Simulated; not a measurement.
# La2Sb (I4/mmm): other levels of theory at one geometry

One table from this session's results is given with a row withheld; the runs are named, their logs left out.

Method: DFT at several levels, plane waves, PAW.

2 further runs of the same task are left out: 2 that didn't finish. Runs told in other sessions of the task aren't counted.

## Starting point

The structure is tetragonal, space group I4/mmm (No. 139). Conventional cell: a = 4.661 Å, b = 4.661 Å, c = 18.221 Å, α = 90.00°, β = 90.00°, γ = 90.00°. Around La (site symmetry mmm) lie 4 La at 3.30 Å and 4 Sb at 3.43 Å. Around La (site symmetry 4mm) lie 5 Sb at 3.34 to 3.38 Å. Around Sb (site symmetry 4mm) lie 9 La at 3.34 to 3.43 Å.

Coordinates:

```cif
data_structure
_symmetry_space_group_name_H-M 'P 1'
_symmetry_Int_Tables_number 1
_cell_length_a 9.6881
_cell_length_b 9.6881
_cell_length_c 9.6881
_cell_angle_alpha 152.164
_cell_angle_beta 152.164
_cell_angle_gamma 39.774
_cell_volume 197.89
loop_
_atom_site_label
_atom_site_type_symbol
_atom_site_fract_x
_atom_site_fract_y
_atom_site_fract_z
_atom_site_occupancy
La1 La 0.50000 0.00000 0.50000 1
La2 La 0.00000 0.50000 0.50000 1
La3 La 0.32120 0.32120 0.00000 1
La4 La 0.67880 0.67880 0.00000 1
Sb1 Sb 0.13793 0.13793 0.00000 1
Sb2 Sb 0.86207 0.86207 0.00000 1
```

An earlier run at PBE left this cell at 32.982 Å³/atom and -0.01 GPa (8×8×8 mesh), metallic.

Levels to run: PBE+SOC; r²SCAN; PBEsol; LDA. Hardware: 4 threads of Intel Xeon Platinum 8488C (Sapphire Rapids), shared host.

The first run:

Input file input.yaml:

```yaml
crystal:
  lattice:
    - [-2.3303148111, 2.3303148111, 9.1103164849]
    - [2.3303148111, -2.3303148111, 9.1103164849]
    - [2.3303148111, 2.3303148111, -9.1103164849]
  atoms:
    - { symbol: La, position: [0.5, 0.0, 0.5] }
    - { symbol: La, position: [0.0, 0.5, 0.5] }
    - { symbol: La, position: [0.3211983728, 0.3211983728, 0.0] }
    - { symbol: La, position: [0.6788016272, 0.6788016272, 0.0] }
    - { symbol: Sb, position: [0.137929071, 0.137929071, 0.0] }
    - { symbol: Sb, position: [0.862070929, 0.862070929, 0.0] }
basis:
  ecutwfc: 420
  ecutrho_ratio: 4
kpoints:
  mp_grid: { grid: [8, 8, 8] }
hamiltonian:
  xc: pbe
scf:
  occupations: { method: gaussian, width: 0.05 }
output:
  forces: true
  stress: true
  eigenvalues: true
  populations: true
  hubbard: { sites: [{ species: La, l: f }] }
  dos: { projected: true, de: 0.02 }
  write_density: true
  write_potential: true
  elf: true
  volumetric_format: npy
magnetization:
  noncollinear: true
  spin_orbit: true
```

Launch:

```console
$ dft run input.yaml --threads 4 --pin off --max-ram 7168MiB --backend cpu --events-out ev --progress --plain --runs-dir out
```

Steps of the session up to this table: PBE+SOC; r²SCAN; PBEsol; LDA.

One of the session's tables, all rows but one given; the rest of the session is left out.

| level | pressure (GPa) |
| --- | --- |
| PBE | 0.0 |
| LDA | -4.0 |
| PBEsol | ? |
| PBE+SOC | 0.0 |
| r²SCAN | 0.1 |

**Question.** Estimate the row for PBEsol.

The run gave: pressure (GPa): -2.6. In the column «pressure (GPa)» it lies between LDA (-4.0) and PBE (0.0).

The pressure runs from -4.0 GPa (LDA) to 0.1 GPa (r²SCAN); a negative pressure means that level wants a smaller cell, a positive one a larger cell. Total energies of different levels have different zeros and can't be compared.
